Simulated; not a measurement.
EuSi2Pd2:

```xyz
5
Lattice="-2.1184 2.1184 4.9764 2.1184 -2.1184 4.9764 2.1184 2.1184 -4.9764" Properties=species:S:1:pos:R:3 pbc="T T T"
Eu    0.0000    0.0000    0.0000
Pd    0.0000    2.1184    2.4882
Pd    2.1184    0.0000    2.4882
Si    0.0000    0.0000    3.7666
Si    0.0000    0.0000    6.1861
```

The cell is a database's computed one.

Base run:

```yaml
Program: an electronic-structure code
Functional: PBEsol
Potentials_or_basis: built-in PAW
Cutoff: "420 eV (not typed: the program's choice for these potentials)"
k_mesh: 7 × 7 × 7
Occupations: fermi-dirac, width 0.05 eV
Spin: collinear spin, ferromagnetic start
Starting_moments: "[10.5, 0.0, 0.0, 0.0, 0.0] μB"
Fixed_moment: 10.5 μB
```

Its results: pressure -0.5 GPa; site moments Eu +7.12; Pd +0.55; Si +0.29 μB; largest force 0.363 eV/Å.

Problem. The run is repeated on the same cell with these changes: fixed moment from 10.5 μB to 5.2 μB; moments at the start from [10.5, 0.0, 0.0, 0.0, 0.0] to [5.2, 0.0, 0.0, 0.0, 0.0]. What comes out?

Solution. Pressure -3.7 GPa; site moments Eu +6.40; Pd -0.26; Si -0.12 μB; largest force 0.016 eV/Å.

Caveats: the total moment is fixed, so each spin has its own Fermi level; the PAW data sets come from PBE, with cores solved anew for the run's functional, which leaves a small shift of forces and pressure; the thresholds are loose for stress.

Run times: of two timed runs behind this (PBEsol single point; inputs of 5 atoms), the shorter needed 7.9 s of wall time and the longer 11 s, on 2 threads of Intel Xeon 6975P-C (Granite Rapids). Launch command: `dft run input.yaml --threads 2 --pin off --max-ram 5632MiB --backend cpu --events-out ev --progress --plain --runs-dir out`. The hosts were shared with other jobs. The program was a development build.
